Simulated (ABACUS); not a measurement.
# SiC (Moissanite 3C) (F-43m) in ABACUS: further runs, part 3 of 3

ABACUS 3.10.1. The steps go on from the part before.

## Step 4: Relaxation of cell and atoms, PBE

The input, INPUT:

```
INPUT_PARAMETERS
suffix              SiC
calculation         cell-relax
basis_type          pw
pseudo_dir          ./
symmetry            1
dft_functional      pbe
ecutwfc             82
pseudo_rcut         10
nspin               1
nbands              8
ks_solver           dav
smearing_method     fd
smearing_sigma      0.00367493
scf_thr             1e-08
scf_nmax            100
mixing_type         broyden
mixing_beta         0.7
cal_force           1
cal_stress          1
relax_nmax          60
force_thr_ev        0.02
relax_method        cg
out_stru            1
stress_thr          1
kpar                4
```

The input, STRU:

```
ATOMIC_SPECIES
Si 28.0850 Si.upf
C 12.0110 C.upf

LATTICE_CONSTANT
1.8897261246

LATTICE_VECTORS
0.0000000000 2.1790000000 2.1790000000
2.1790000000 0.0000000000 2.1790000000
2.1790000000 2.1790000000 0.0000000000

ATOMIC_POSITIONS
Direct

Si
0.0
1
0.0000000000 0.0000000000 0.0000000000 1 1 1

C
0.0
1
0.7500000000 0.7500000000 0.7500000000 1 1 1
```

The input, KPT:

```
K_POINTS
0
Gamma
8 8 8 0 0 0
```

The run is started by

```bash
OMP_NUM_THREADS=1 mpirun -np 4 abacus > log
```

It converged, with:

```
Free energy                            : -279.4641 eV
Relaxed volume                         : 10.50 Å³/atom
Relaxed cell                           : a = 3.097 Å, b = 3.097 Å, c = 3.097 Å, α = 60.00°, β = 60.00°, γ = 60.00°
Space group after relaxing (to 0.05 Å) : F-43m (No. 216)
Energy gained by relaxing              : 1.5 meV/atom
Ionic steps                            : 3
Pressure after relaxing                : 0.0 GPa
Band gap on the k mesh                 : 1.37 eV, indirect (least direct gap 4.54 eV)
```

Step by step:
| step | energy change (eV) | largest force (eV/Å) | pressure (GPa) | volume (Å³) |
| --- | --- | --- | --- | --- |
| 1 | 0.0000 | 0.0000 | 3.22 | 20.69 |
| 2 | 0.0006 | 0.0000 | -3.37 | 21.34 |
| 3 | -0.0030 | 0.0000 | -0.01 | 21.00 |

Final structure:
```cif
data_structure
_symmetry_space_group_name_H-M 'P 1'
_symmetry_Int_Tables_number 1
_cell_length_a 3.0968
_cell_length_b 3.0968
_cell_length_c 3.0968
_cell_angle_alpha 60.000
_cell_angle_beta 60.000
_cell_angle_gamma 60.000
_cell_volume 21.00
loop_
_atom_site_label
_atom_site_type_symbol
_atom_site_fract_x
_atom_site_fract_y
_atom_site_fract_z
_atom_site_occupancy
Si1 Si 0.00000 0.00000 0.00000 1
C1 C 0.75000 0.75000 0.75000 1
```

Levels at points of the mesh, in eV from the valence-band top:
```csv
k point,band 1,band 2,band 3,band 4,band 5
"(0.00, 0.00, 0.00)",-15.29,0.00,0.00,0.00,6.05
"(0.50, 0.50, 0.50)",-11.78,-8.46,-1.05,-1.05,5.30
"(0.50, 0.50, 0.00)",-10.35,-7.76,-3.16,-3.16,1.37
```

## Step 5: Single point, PBE

The input, INPUT:

```
INPUT_PARAMETERS
suffix              SiC
calculation         scf
basis_type          lcao
pseudo_dir          ./
orbital_dir         ./
symmetry            1
dft_functional      pbe
ecutwfc             100
pseudo_rcut         10
nspin               1
nbands              8
ks_solver           genelpa
smearing_method     fd
smearing_sigma      0.00367493
scf_thr             1e-07
scf_nmax            100
mixing_type         broyden
mixing_beta         0.7
cal_force           1
cal_stress          1
out_mul             1
out_chg             1
```

Edit STRU of step 4 so:

```diff
@@ -1,4 +1,8 @@
 ATOMIC_SPECIES
-Si 28.0850 Si.upf
-C 12.0110 C.upf
+Si 28.0850 14_Si_4_1.9_1.9_pbe_n_v1.0.upf
+C 12.0110 06_C_4_1.2_1.2_pbe_n_v1.0.upf
+
+NUMERICAL_ORBITAL
+Si_confined-atom_7au_1s1p.orb
+C_confined-atom_6au_1s1p.orb
```

The input, KPT:

```
K_POINTS
0
Gamma
9 9 9 0 0 0
```

Potentials or basis: SPMS ONCV 1.0 PBE, SZ LCAO (the cutoffs set its grid).

The run is started by

```bash
OMP_NUM_THREADS=1 mpirun -np 4 abacus > log
```

These settings aren't checked as converged: the numbers below hold their error.

Results:

| Property | Result |
| --- | --- |
| Free energy | -276.9191 eV |
| Pressure | 25.9 GPa |
| Band gap on the k mesh | 4.02 eV, indirect (least direct gap 7.00 eV) |
| Mulliken charges | Si +0.92; C -0.92 e |

Caveat: the atomic orbitals were generated for these runs and aren't a published set; Mulliken charges move with the basis; an odd mesh through Γ misses points on the zone boundary, where band edges often lie; the basis of atomic orbitals isn't converged, which shifts pressures, moduli and gaps.

## Step 6: Single point, RPBE

The input, INPUT:

```
INPUT_PARAMETERS
suffix              SiC
calculation         scf
basis_type          pw
pseudo_dir          ./
latname             fcc
symmetry            1
dft_functional      GGA_X_RPBE+GGA_C_PBE
ecutwfc             82
pseudo_rcut         10
nspin               1
nbands              14
ks_solver           dav
smearing_method     fd
smearing_sigma      0.00367493
scf_thr             1e-08
scf_nmax            100
mixing_type         broyden
mixing_beta         0.7
cal_force           1
cal_stress          1
out_chg             1
out_pot             2
out_elf             1
```

The input, STRU:

```
ATOMIC_SPECIES
Si 28.0850 Si.upf
C 12.0110 C.upf

LATTICE_CONSTANT
8.2354264511

ATOMIC_POSITIONS
Direct

Si
0.0
1
0.0000000000 0.0000000000 0.0000000000 1 1 1

C
0.0
1
0.2500000000 0.2500000000 0.2500000000 1 1 1
```

The input, KPT:

```
K_POINTS
0
Gamma
8 8 8 0 0 0
```

Potentials or basis: PseudoDojo NC SR 0.4.1 PBE standard, plane waves.

The run is started by

```bash
OMP_NUM_THREADS=1 mpirun -np 4 abacus > log
```

The run converged. Its results:

* Free energy: -279.5654 eV
* Pressure: 4.1 GPa
* Band gap on the k mesh: 1.42 eV, indirect (least direct gap 4.60 eV)

Levels at points of the mesh, in eV from the valence-band top:
```tsv
k point	band 1	band 2	band 3	band 4	band 5	band 6	band 7	band 8	band 9
(0.00, 0.00, 0.00)	-15.39	0.00	0.00	0.00	6.27	7.32	7.32	7.32	14.54
(0.50, 0.50, 0.50)	-11.84	-8.51	-1.05	-1.05	5.47	7.26	7.26	10.12	16.30
(0.50, 0.50, 0.00)	-10.39	-7.79	-3.18	-3.18	1.42	4.39	14.02	14.02	14.82
```

Caveat: the potentials were made for another functional, which shifts forces and pressure.

## Step 7: Overview

```tsv
task	level	potentials or basis	cell	max steps of the relaxation	force threshold	optimiser	stress threshold	gap on the mesh (eV)	pressure (GPa)
single point	HCTH407	unnamed-code NC PBE, plane waves	as given	-	-	-	-	1.74	-1.3
single point	PBE	PseudoDojo NC SR 0.5 PBE standard, plane waves	as given	-	-	-	-	1.36	3.2
relaxation of cell and atoms	PBE	PseudoDojo NC SR 0.5 PBE standard, plane waves	relaxed	60	0.02 eV/Å	cg	1 kbar	1.37	0.0
single point	RPBE	PseudoDojo NC SR 0.4.1 PBE standard, plane waves	as given	-	-	-	-	1.42	4.1
```

Alike in all rows: no spin polarisation; k mesh 8 × 8 × 8; cutoff (eV) 1116; smearing fermi-dirac 0.05 eV.

Caveats: the potentials were made for another functional, which shifts forces and pressure (some runs).

Absolute energies hang on the potentials; compare differences alone.

## Step 8: Comparison with measurements

Step 2. Measured gap of SiC: 2.4 eV (indirect; quoted in “Insight into the structural, elastic and electronic properties of a new orthorhombic 6O-SiC polytype”, 2020, pmc:7200658). This calculation gives 1.74 eV (-0.66 eV). The value is that of HCTH407 on a finite k mesh, which can miss the band edges, without temperature or zero-point motion.

Step 3. Against the measured gap of SiC, 2.4 eV (indirect; quoted in “Insight into the structural, elastic and electronic properties of a new orthorhombic 6O-SiC polytype”, 2020, pmc:7200658), the calculated 1.36 eV is off by -1.04 eV. The value is that of PBE on a finite k mesh, which can miss the band edges, without temperature or zero-point motion. Semilocal functionals fall short of measured gaps as a rule.

Step 6. A measured gap of SiC is 2.4 eV (indirect; quoted in “Insight into the structural, elastic and electronic properties of a new orthorhombic 6O-SiC polytype”, 2020, pmc:7200658); the calculated 1.42 eV misses it by -0.98 eV. The value is that of RPBE on a finite k mesh, which can miss the band edges, without temperature or zero-point motion. Semilocal functionals fall short of measured gaps as a rule.
